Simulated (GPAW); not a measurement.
The system is ZrRu.

```
Ru Zr
1.0
     3.25300    0.00000    0.00000
     0.00000    3.25300    0.00000
     0.00000    0.00000    3.25300
Ru Zr
1 1
Cartesian
  0.0000 0.0000 0.0000
  1.6265 1.6265 1.6265
```

* Program: GPAW 26.7.0
* Task: single point
* Functional: PBE
* Potentials or basis: GPAW PAW data sets (gpaw-data 1.2.1)
* Cutoff: 600 eV
* Basis: pw
* k mesh: 8 × 8 × 8
* Occupations: fermi-dirac, width 0.05 eV
* Spin: no spin polarisation

On this cell: pressure 2.0 GPa; largest force zero by symmetry; band gap on the k mesh none (metal or under the smearing width).

The same run follows on a disturbed copy (atoms moved at random, drawn with an rms of 0.05 Å):

```
CELL_PARAMETERS angstrom
3.25300 0.00000 0.00000
0.00000 3.25300 0.00000
0.00000 0.00000 3.25300
ATOMIC_POSITIONS crystal
Ru 0.99409 0.00654 0.98656
Zr 0.49729 0.50643 0.50579
```

Q: What does the disturbed cell give?

A: The energy (extrapolated to zero smearing) moves by +6.5 meV/atom; pressure 2.2 GPa; largest force 0.408 eV/Å; band gap on the k mesh none (metal or under the smearing width).

Forces on the atoms (eV/Å):
```
Ru   0.067 -0.002  0.402
Zr  -0.067  0.002 -0.402
```

Of two timed runs behind this (PBE single point; inputs of 2 atoms), the shorter took 20 s of wall time and the longer 2.2 min, on one thread of Arm Neoverse V1. The hosts were shared with other jobs, which can slow a run.
